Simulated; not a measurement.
**V₄GeS₈ — electric field gradients**

The cell is a computed structure from the Materials Project (it need not be an observed phase), atoms as given.

Space group Imm2 (No. 44); a = 6.8121, b = 6.9455, c = 9.6344 Å.

| site | Wyckoff | site symmetry | x | y | z |
| --- | --- | --- | --- | --- | --- |
| V1 | 4d | m.. | 0.5000 | 0.2911 | 0.1035 |
| V3 | 4c | .m. | 0.3056 | 0.5000 | 0.8950 |
| Ge | 2a | mm2 | 0.0000 | 0.0000 | 0.9943 |
| S6 | 4c | .m. | 0.2464 | 0.5000 | 0.1287 |
| S8 | 4c | .m. | 0.7285 | 0.0000 | 0.1344 |
| S10 | 4d | m.. | 0.5000 | 0.2389 | 0.8690 |
| S12 | 4d | m.. | 0.5000 | 0.2249 | 0.3631 |

One atom of each set is listed; the run and its k-mesh use a cell of 13 atoms with edges of 6.85, 6.85, 6.85 Å.

Method: Kohn–Sham DFT, r2SCAN, plane waves and PAW, scalar-relativistic, 500 eV cutoff, Γ-centred 7×7×7 k-points, Fermi–Dirac smearing 0.05 eV.

Conventions: |V_zz| ≥ |V_yy| ≥ |V_xx|, η = (V_xx − V_yy)/V_zz, C_Q = eQV_zz/h. ν_Q = 3|C_Q|/[2I(2I − 1)].

⁵¹V: I = 7/2, Q = -52.00 mb; ⁷³Ge: I = 9/2, Q = -196.0 mb; ³³S: I = 3/2, Q = -69.40 mb. Quadrupole moments are those of Pyykkö's year-2017 table.

(1) Give the quadrupolar parameters of the distinct sites.

Answers

(1) 

```tsv
site	atoms	first shell	C_Q (MHz)	η	ν_Q (MHz)
V1	2	6 S at 2.27–2.57 Å; also 2 V at 2.81 Å	2.60	0.17	0.185
V3	2	6 S at 2.26–2.62 Å; also 3 V at 2.65–2.81 Å	-4.70	0.66	0.336
Ge	1	4 S at 2.29 Å	4.30	0.62	0.179
S6	2	3 V at 2.27–2.29 Å	3.09	0.03	1.54
S8	2	1 Ge at 2.29 Å, 3 V at 2.57 Å	-23.0	0.01	11.5
S10	2	3 V at 2.26–2.29 Å	3.40	0.79	1.70
S12	2	1 Ge at 2.29 Å, 3 V at 2.54–2.62 Å	-24.2	0.01	12.1
```

At S8 and S12 V_zz points along its shortest bond, to Ge (within 1°) in each case. At S6 V_zz stands upright on the plane through its three neighbours (within 10°).

The largest force is 0.4 eV/Å, so the atoms aren't at the calculated equilibrium and relaxing them would move these values. The run isn't spin-polarised; if V carries unpaired electrons in the real compound, its values differ. With no gap above 0.1 eV, as in a metal, the gradients converge slowly in k; expect changes of a tenth or more on a denser mesh. Semilocal functionals make gaps too small and can close them, so the real compound need not be a metal.

The run took 4.7 min of wall time (4.6 min of CPU time) and 1.6 GiB at its peak, on 1 thread of Intel Xeon Platinum 8259CL CPU @ 2.50GHz (Skylake/Cascade Lake) (x86_64; 36 cores open to the job, memory cap 2.5 GiB, no GPU), a shared host with a load of 0.5 a core.
